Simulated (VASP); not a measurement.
Ta2C: single point with RPBE+D3(BJ)

Crystal: Ta2C.

```xyz
3
Lattice="3.1059 0.0000 0.0000 -1.5530 2.6898 0.0000 0.0000 0.0000 4.9464" Properties=species:S:1:pos:R:3 pbc="T T T"
Ta    1.5110    0.8631    3.7555
Ta   -0.1679    1.7404    1.2359
C    -0.0012   -0.0568   -0.0781
```

The cell isn't the ideal one: atoms moved at random, drawn with an rms of 0.15 Å.

```
Program             : VASP 6.6.1
Task                : single point
Functional          : RPBE
Dispersion          : D3(BJ)
Potentials or basis : VASP PAW PBE potentials, release 64 (Ta_pv, C)
Cutoff              : 520 eV
k mesh              : 8 × 8 × 4
Occupations         : methfessel-paxton, width 0.1 eV
Spin                : no spin polarisation
```

The pressure is -28.0 GPa, the largest force is 2.652 eV/Å and the band gap on the k mesh is none (metal or under the smearing width). The dispersion energy per atom is -3.385 eV.

Forces on the atoms (eV/Å):
```
Ta   0.320 -0.344 -2.447
Ta   1.642 -0.141  0.730
C   -1.962  0.485  1.717
```

Stress tensor (GPa, compression positive):
```
-28.74   0.62   3.57
  0.62 -28.99  -0.28
  3.57  -0.28 -26.40
```

Levels at points of the mesh, in eV from the Fermi level:
| k point | band 9 | band 10 | band 11 | band 12 | band 13 | band 14 | band 15 | band 16 | band 17 | band 18 |
| --- | --- | --- | --- | --- | --- | --- | --- | --- | --- | --- |
| (0.00, 0.00, 0.00) | -4.04 | -3.96 | -3.03 | -0.20 | 0.33 | 0.55 | 0.82 | 1.41 | 2.28 | 3.00 |
| (0.50, 0.00, 0.00) | -4.47 | -4.35 | -3.51 | -1.77 | -0.60 | 3.36 | 3.74 | 4.56 | 4.74 | 5.22 |
| (0.00, 0.50, 0.00) | -4.37 | -4.31 | -3.44 | -1.78 | -0.34 | 3.17 | 3.32 | 4.47 | 4.86 | 5.07 |
| (0.50, 0.50, 0.00) | -4.41 | -4.20 | -3.58 | -1.80 | -0.15 | 3.17 | 3.38 | 4.57 | 4.94 | 5.14 |
| (0.00, 0.00, 0.50) | -4.28 | -4.08 | -1.95 | -1.48 | -0.34 | -0.23 | 2.39 | 2.88 | 3.44 | 3.52 |
| (0.50, 0.00, 0.50) | -4.72 | -3.98 | -2.54 | -1.18 | -1.03 | 1.69 | 2.34 | 4.14 | 4.68 | 4.84 |
| (0.00, 0.50, 0.50) | -4.59 | -3.93 | -2.51 | -1.23 | -0.98 | 1.46 | 2.21 | 4.11 | 4.58 | 4.81 |
| (0.50, 0.50, 0.50) | -4.58 | -3.82 | -2.70 | -1.28 | -0.88 | 1.61 | 1.94 | 4.11 | 4.53 | 4.85 |

Wall time 69 s on 1 thread of Intel(R) Xeon(R) Platinum 8259CL CPU @ 2.50GHz (Skylake/Cascade Lake), on a shared host, peak memory 0.24 GiB.

Caveat: the pressure on the cell as given is tens of GPa; the PAW data sets were made with another functional, which shifts forces and pressure a little; pairwise dispersion overbinds metals, which lowers pressure and volume. Spin-orbit coupling is left out, which matters for the levels of Ta.
